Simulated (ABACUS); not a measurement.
The system is NbC (Niobocarbide).

```
Nb C
1.0
     0.00000    2.23455    2.23455
     2.23455    0.00000    2.23455
     2.23455    2.23455    0.00000
Nb C
1 1
Direct
  0.00000 0.00000 0.00000
  0.50000 0.50000 0.50000
```

| Property | Result |
| --- | --- |
| Program | ABACUS 3.10.1 |
| Task | single point |
| Functional | PBE |
| Potentials or basis | PseudoDojo NC SR 0.4.1 PBE standard |
| Cutoff | 1361 eV |
| Density cutoff | 5442 eV |
| Basis | DZP LCAO (the cutoffs set its grid) |
| k mesh | 10 × 10 × 10 |
| Occupations | fermi-dirac, width 0.05 eV |
| Spin | no spin polarisation |

On this cell: pressure 4.2 GPa; largest force zero by symmetry; band gap on the k mesh none (metal or under the smearing width).

The same run follows on a disturbed copy (atoms moved at random, drawn with an rms of 0.05 Å):

```
CELL_PARAMETERS angstrom
0.00000 2.23455 2.23455
2.23455 0.00000 2.23455
2.23455 2.23455 0.00000
ATOMIC_POSITIONS crystal
Nb 0.99574 0.00033 0.00776
C 0.50918 0.51646 0.48787
```

Q: What changes?

A: The energy (extrapolated to zero smearing) moves by +13.6 meV/atom; pressure 4.9 GPa; largest force 0.800 eV/Å; band gap on the k mesh none (metal or under the smearing width).

Forces on the atoms (eV/Å):
```
Nb  -0.095 -0.164  0.777
C    0.095  0.164 -0.777
```

Stress tensor (GPa, compression positive):
```
 4.25 -0.01  0.00
-0.01  4.31  0.01
 0.00  0.01  6.08
```

Caveats: the atomic orbitals were generated for these runs and aren't a published set; the basis of atomic orbitals isn't converged, which shifts pressures, moduli and gaps.

Of two timed runs behind this (PBE single point; inputs of 2 atoms), the shorter took 5.5 s of wall time and the longer 14 s, on 4 MPI ranks of AMD EPYC 7B13 (Zen 3). Launch command: `OMP_NUM_THREADS=1 mpirun -np 4 abacus > log`. The hosts were shared, so the times are rough.
